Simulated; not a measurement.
Runs of the program on ZrO. It takes space group Fm-3m (No. 225, cubic). Conventional cell: a = 4.620 Å, b = 4.620 Å, c = 4.620 Å, α = 90.00°, β = 90.00°, γ = 90.00°. Zr (site symmetry m-3m) has 6 O at 2.31 Å as nearest neighbours. O (site symmetry m-3m) has 6 Zr at 2.31 Å as nearest neighbours.

```tsv
task	level	potentials or basis	spin	cell	cutoff (eV)	smearing	other keys	gap on the mesh (eV)	pressure (GPa)	largest force (eV/Å)
electron localisation function	PBE+D3(BJ)	built-in PAW	SOC, no magnetisation	atoms moved at random, drawn with an rms of 0.1 Å	420	methfessel-paxton 0.1 eV	-	none	-7.6	0.48
atomic charges	r2SCAN+rVV10	built-in PAW	SOC, no magnetisation	as given	500	methfessel-paxton 0.01 eV	scf.mixing.algorithm = anderson; scf.mixing.beta = 0.7; …	none	-7.3	-
density of states	revPBE	PseudoDojo stringent (PBE files)	off	volume scaled by 0.8	1252	methfessel-paxton 0.1 eV	-	none	(a)	-
single point	PBE	built-in PAW	off	atoms moved at random, drawn with an rms of 0.05 Å	420	fermi-dirac 0.05 eV	-	none	-1.9	0.67
single point	PBE	built-in PAW	off	as given	420	fermi-dirac 0.05 eV	-	none	-3.0	-
```

Alike in all rows: k mesh 10 × 10 × 10.

**Question.** Fill in the values left out.

**Answer.** (a) 70.0.

Caveats: pairwise dispersion overbinds metals, which lowers pressure and volume (some runs); the PAW data sets come from PBE, with cores solved anew for the run's functional, which leaves a small shift of forces and pressure (some runs); the potentials were made for another functional, which shifts forces and pressure (some runs).

A k mesh can miss the band edges, and rows without SOC leave out spin-orbit coupling on Zr.

A gap of «none» marks a metal or a gap under the smearing width.

Run times: 5 timed runs behind this (inputs of 2 atoms) took 0.91 to 55 s of wall time each (median 7.9 s), on one thread of Intel Xeon 6975P-C (Granite Rapids). Launch command: `dft run input.yaml --threads 1 --pin off --max-ram 2560MiB --backend cpu --events-out ev --progress --plain --runs-dir out`. The hosts were shared, so the times are rough. The program was a development build.
